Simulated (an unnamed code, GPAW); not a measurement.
**MnNi3: net moment per atom by level of theory**

Symmetry: Pm-3m, No. 221, cubic system. Conventional cell: a = 3.593 Å, b = 3.593 Å, c = 3.593 Å, α = 90.00°, β = 90.00°, γ = 90.00°. Around Ni (site symmetry 4/mmm) lie 8 Ni at 2.54 Å and 4 Mn at 2.54 Å. Mn (site symmetry m-3m) has 12 Ni at 2.54 Å as nearest neighbours.

| rung | level | program and potentials | cutoff (eV) | k mesh | smearing | task | core time | chip | net moment per atom (μB) | notes |
| --- | --- | --- | --- | --- | --- | --- | --- | --- | --- | --- |
| LDA | LDA | unnamed code, all-electron LAPW, scalar-relativistic | - | 7 × 7 × 7 | fermi-dirac 0.05 | band structure | 50 s | Arm Neoverse V2 | 1.15 | - |
| GGA | PBEsol | unnamed code, all-electron LAPW, scalar-relativistic | - | 7 × 7 × 7 | fermi-dirac 0.05 | band structure | 53 s | Arm Neoverse V2 | 1.20 | - |
| GGA | PBEsol | GPAW, PAW data sets generated for this functional | 600 | 7 × 7 × 7 | fermi-dirac 0.05 | single point | - | - | 1.19 | this data set often lies off other programs |
| GGA + U (2 eV) | PBEsol+U (Mn d U = 2 eV) | GPAW, PAW data sets generated for this functional | 600 | 6 × 6 × 6 | fermi-dirac 0.05 | band structure | - | - | 1.30 | this data set often lies off other programs |
| GGA + U (1 eV) | PBEsol+U (Mn d U = 1 eV) | GPAW, PAW data sets generated for this functional | 600 | 6 × 6 × 6 | fermi-dirac 0.05 | band structure | - | - | 1.25 | this data set often lies off other programs |
| GGA + U (4 eV) | PBEsol+U (Mn d U = 4 eV) | GPAW, PAW data sets generated for this functional | 600 | 6 × 6 × 6 | fermi-dirac 0.05 | band structure | - | - | 1.41 | this data set often lies off other programs |
| GGA + U (8 eV) | PBEsol+U (Mn d U = 8 eV) | GPAW, PAW data sets generated for this functional | 600 | 6 × 6 × 6 | fermi-dirac 0.05 | band structure | - | - | 1.47 | this data set often lies off other programs |
| GGA + U (3 eV) | PBEsol+U (Mn d U = 3 eV) | GPAW, PAW data sets generated for this functional | 600 | 6 × 6 × 6 | fermi-dirac 0.05 | band structure | - | - | 1.36 | this data set often lies off other programs |

Times are single runs on shared hosts, so they are rough; meshes, cutoffs and the tasks' sizes weigh on the time. All rows: collinear spin, ferromagnetic start. Smearing widths are in eV. The cell comes from a database and isn't always the measured one. For a metal such meshes aren't converged. Meshes differ between rows, which moves values too. Meshes are those of the run's cell of 4 atoms unless a note names another. A magnetic state is the one that its parallel start led to; the crystal's real order can differ. Runs on faulty files, with rough fits or with known faults for this quantity aren't shown. PBE isn't shown for this crystal. No row holds spin-orbit coupling.

By rung: LDA 1.15; GGA 1.19 to 1.20; GGA + U (2 eV) 1.30; GGA + U (1 eV) 1.25; GGA + U (4 eV) 1.41; GGA + U (8 eV) 1.47; GGA + U (3 eV) 1.36 (μB).
